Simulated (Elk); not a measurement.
Crystal: PbSe (Clausthalite).

```
CELL_PARAMETERS angstrom
0.00000 3.06065 3.06065
3.06065 0.00000 3.06065
3.06065 3.06065 0.00000
ATOMIC_POSITIONS crystal
Pb 0.00000 0.00000 0.00000
Se 0.50000 0.50000 0.50000
```

Base run:

* Program: Elk 11.2.3 (patched build)
* Functional: TB-mBJ
* Potentials or basis: APW+lo
* rgkmax: 8
* k mesh: 8 × 8 × 8
* Occupations: fermi-dirac, width 0.05 eV
* Spin: spin-orbit coupling, no magnetisation

Its results: band gap on the k mesh 0.45 eV, direct.

**Question.** The run is repeated on the same cell with these changes: spin from spin-orbit coupling, no magnetisation to no spin polarisation; tasks from [0, 21] to [0, 21, 33, 43, 53]. What comes out?

**Answer.** Band gap on the k mesh 0.84 eV, direct.

Caveats: this is a model potential without an energy functional, so only levels have meaning; some core charge leaks from the spheres; spin-orbit coupling enters by a second variation, which tends to give splittings of heavy p shells too low and no reliable volumes (some runs); spin-orbit coupling is left out, which as a rule narrows the gap of such compounds by several tenths of an eV (some runs).

Wall time of the runs with 2 atoms in the input: TB-mBJ band structure, 3.2 min; TB-mBJ band structure with spin-orbit coupling, 14 min. They ran on 4 threads of Arm Neoverse V1. Launch command: `OMP_NUM_THREADS=4 elk`. This isn't a like-for-like benchmark. The hosts were shared with other jobs, which can slow a run.
